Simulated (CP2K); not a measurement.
RbH:

```
Rb H
1.0
     4.26880    0.00000    0.00000
     2.13440    3.69689    0.00000
     2.13440    1.23230    3.48546
Rb H
1 1
Direct
  0.00000 0.00000 0.00000
  0.50000 0.50000 0.50000
```

Program: CP2K 2026.2. Alike in all runs: task band structure; no spin polarisation; cell as given; k mesh 8 × 8 × 8.

Problem. Order these runs on this cell by their band gap on the k mesh, lowest first.
A. level r2SCAN; potentials or basis POTENTIAL_UZH Rb GTH-SCAN-q9, H GTH-SCAN-q1; TZVP-MOLOPT-SCAN-GTH basis; smearing fermi-dirac 0.01 eV; EPS_DEFAULT 1.0E-9; NGRIDS 4; points a segment of the path (NPOINTS) 6; bands added on the path 2; CUTOFF of the grids 800 Ry
B. level TB-mBJ; potentials or basis POTENTIAL_UZH Rb GTH-PBE-q9, H GTH-PBE-q1; TZVP-MOLOPT-PBE-GTH basis; smearing fermi-dirac 0.05 eV; EPS_DEFAULT 1.0E-9; NGRIDS 5; points a segment of the path (NPOINTS) 10; bands added on the path 2; CUTOFF of the grids 800 Ry
C. level PBEsol; potentials or basis POTENTIAL_UZH Rb GTH-PBE-q9, H GTH-PBE-q1; TZVP-MOLOPT-PBE-GTH basis; smearing fermi-dirac 0.01 eV; EPS_DEFAULT 1.0E-10; NGRIDS 4; points a segment of the path (NPOINTS) 6; bands added on the path 6; CUTOFF of the grids 550 Ry
D. level LDA; potentials or basis GTH_POTENTIALS Rb GTH-PADE-q9, H GTH-PADE-q1; TZVP-MOLOPT-PBE-GTH basis; smearing fermi-dirac 0.05 eV; EPS_DEFAULT 1.0E-9; NGRIDS 5; points a segment of the path (NPOINTS) 10; bands added on the path 4; CUTOFF of the grids 550 Ry

Solution. D (2.55 eV), C (2.76 eV), A (3.33 eV), B (3.49 eV).

Caveats: the basis of atomic orbitals isn't converged, which shifts pressures, moduli and gaps; this is a model potential without an energy functional, so only levels have meaning (some runs).

Wall time of the runs with 2 atoms in the input: LDA band structure, 71 s; PBEsol band structure, 2.2 min; r2SCAN band structure, 4.2 min; TB-mBJ band structure, 5.1 min. They ran on one thread of AMD EPYC 7R43 (Zen 3). Launch command: `OMP_NUM_THREADS=1 cp2k.psmp -i rbh_bands.inp -o rbh_bands.out`. Each time covers all that its run computed. The hosts were shared with other jobs, which can slow a run.
